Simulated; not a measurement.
Crystal: NiS (Millerite).

```xyz
6
Lattice="4.8095 2.7768 1.0500 -4.8095 2.7768 1.0500 0.0000 -5.5535 1.0500" Properties=species:S:1:pos:R:3 pbc="T T T"
Ni    1.2670    0.7315    0.2772
Ni    0.0000   -1.4630    0.2772
Ni   -1.2670    0.7315    0.2772
S    -1.6218   -0.9363    1.9416
S     0.0000    1.8727    1.9416
S     1.6218   -0.9363    1.9416
```

| Property | Result |
| --- | --- |
| Program | unnamed code |
| Task | relaxation of cell and atoms |
| Functional | RPBE |
| Potentials or basis | built-in PAW |
| Cutoff | 420 eV (not typed: the program's choice for these potentials) |
| k mesh | 9 × 9 × 9 |
| Occupations | fermi-dirac, width 0.05 eV |
| Spin | collinear spin, ferromagnetic start |
| Starting moments | [1.0, 1.0, 1.0, 0.0, 0.0, 0.0] μB |

At the start: volume 14.02 Å³/atom.

Q: Where does the relaxation end?

A: It ends after 6 steps and the volume is 14.30 Å³/atom (+2.0 %); space group R3m (No. 160, to 0.05 Å); moment 0.00 μB per cell.

The path:
```
step  energy change (eV)  largest force (eV/Å)  volume (Å³)
   1              0.0000                0.1188        84.13
   2             -0.0102                0.0566        85.00
   3             -0.0133                0.0242        85.75
   4             -0.0134                0.0143        85.73
   5             -0.0134                0.0016        85.78
   6             -0.0139                0.0016        85.78
```

Final structure:
```cif
data_structure
_symmetry_space_group_name_H-M 'P 1'
_symmetry_Int_Tables_number 1
_cell_length_a 5.6888
_cell_length_b 5.6888
_cell_length_c 5.6888
_cell_angle_alpha 116.631
_cell_angle_beta 116.631
_cell_angle_gamma 116.631
_cell_volume 85.78
loop_
_atom_site_label
_atom_site_type_symbol
_atom_site_fract_x
_atom_site_fract_y
_atom_site_fract_z
_atom_site_occupancy
Ni1 Ni 0.26509 0.00123 0.00123 1
Ni2 Ni 0.00123 0.00123 0.26509 1
Ni3 Ni 0.00123 0.26509 0.00123 1
S1 S 0.39154 0.72705 0.72705 1
S2 S 0.72705 0.72705 0.39154 1
S3 S 0.72705 0.39154 0.72705 1
```

Caveat: the plane-wave basis is chosen anew once the cell has moved, so the energies of steps on either side of that aren't comparable; the PAW data sets come from PBE, with cores solved anew for the run's functional, which leaves a small shift of forces and pressure; the starting moments weren't kept.

The RPBE cell relaxation behind this (6 atoms in its input) took 1.8 min on 2 threads of Intel Xeon 6975P-C (Granite Rapids), with a peak memory of 0.73 GiB. Launch command: `dft run input.yaml --threads 2 --pin off --max-ram 5632MiB --backend cpu --events-out ev --progress --plain --runs-dir out`. The host was shared with other jobs. The program was a development build.
